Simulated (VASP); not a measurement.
Here is a VASP 6.6.1 calculation.

INCAR

```
ALGO     = Normal         # electronic algorithm
EDIFF    = 1E-7           # SCF threshold, eV
ENCUT    = 520            # plane-wave cutoff, eV
GGA      = PE             # functional
ISIF     = 2              # what is computed and relaxed
ISMEAR   = -1             # smearing method
LASPH    = T              # aspherical terms in the spheres
LCHARG   = F              # write CHGCAR
LREAL    = F              # projectors in reciprocal space
LWAVE    = F              # write WAVECAR
NBANDS   = 38             # bands
NELM     = 80             # most SCF steps
PREC     = Accurate       # precision mode
SIGMA    = 0.05           # smearing width, eV
```

Contents of KPOINTS:

```
k-points
0
Gamma
  10 11 4
```

POSCAR

```
Rh
1.0
    3.1039287500      0.0835919300     -0.1082129900
   -1.4795716400      2.3735625700      0.1674081100
   -0.3536983000      0.4276210200      7.1328960000
Rh
4
Direct
    0.9928434800      0.9913238500      0.0003700100
    0.3354022500      0.6668559100      0.2515807400
    0.9961814200      0.0037929900      0.4977627800
    0.6755728500      0.3380272400      0.7502864800
```

Potentials or basis: VASP PAW PBE potentials, release 64 (Rh_pv).

Run with:

```bash
$ cat potpaw_PBE.64/Rh_pv/POTCAR > POTCAR
$ mpirun -np 1 vasp_std > vasp.out
```

Problem. Estimate the band gap on the k mesh.

Solution. None (metal or under the smearing width).

Problem. Estimate the largest force.

Solution. 2.017 eV/Å.

Stress tensor (GPa, compression positive):
```
 28.96  -1.18  14.96
 -1.18  32.04 -21.00
 14.96 -21.00  83.65
```

Caveat: the pressure on the cell as given is tens of GPa; forces of over 1 eV/Å show positions far from the minimum, so gaps and moduli don't describe the material at rest.

Time and hardware: the PBE single point behind this (4 atoms in its input) took 5.8 min (wall time) on one MPI rank of Intel Xeon Platinum 8375C (Ice Lake). The host was shared with other jobs.
